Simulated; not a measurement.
The system is NaNiO2.

```
Ni Na O
1.0
     2.66500   -1.43000    0.00000
     2.66500    1.43000    0.00000
    -1.95766    0.00000    5.23600
Ni Na O
1 1 2
Direct
  0.00000 0.00000 0.00000
  0.50000 0.50000 0.50000
  0.72200 0.72200 0.20500
  0.27800 0.27800 0.79500
```

Base run:

| Property | Result |
| --- | --- |
| Program | unnamed code |
| Functional | r2SCAN |
| Potentials or basis | built-in PAW |
| Cutoff | 500 eV |
| Density cutoff | 2000 eV |
| k mesh | 11 × 11 × 5 |
| Occupations | fermi-dirac, width 0.05 eV |
| Spin | collinear spin, ferromagnetic start |
| Starting moments | [1.0, 0.0, 0.0, 0.0] μB |

Its results: pressure -6.4 GPa; net moment 1.00 μB per cell; site moments Ni +0.88; Na +0.00; O +0.05 μB; largest force 1.114 eV/Å.

Q: The run is repeated on the same cell with these changes: functional from r2SCAN to LDA; cutoff from 500 eV to 420 eV; density cutoff from 2000 eV to 1680 eV. What comes out?

A: Pressure -13.2 GPa; net moment 1.00 μB per cell; site moments Ni +0.69; Na +0.00; O +0.13 μB; largest force 1.437 eV/Å.

Caveats: a cell with one magnetic atom can't hold antiferromagnetic order, which such compounds often take; the PAW data sets come from PBE, with cores solved anew for the run's functional, which leaves a small shift of forces and pressure; forces of over 1 eV/Å show positions far from the minimum, so gaps and moduli don't describe the material at rest; the magnetic or orbital state may not be the lowest (some runs).

Not every run made on this cell is shown here.

Wall-clock times with 4 atoms in the input: LDA band structure, 11 s on 2 threads of Intel Xeon 6975P-C (Granite Rapids); r2SCAN band structure, 39 s on 2 threads of Intel Xeon Platinum 8488C (Sapphire Rapids). Launch command: `dft run input.yaml --threads 2 --pin off --max-ram 5632MiB --backend cpu --events-out ev --progress --plain --runs-dir out`. This isn't a like-for-like benchmark. The hosts were shared, and the program was a development build.
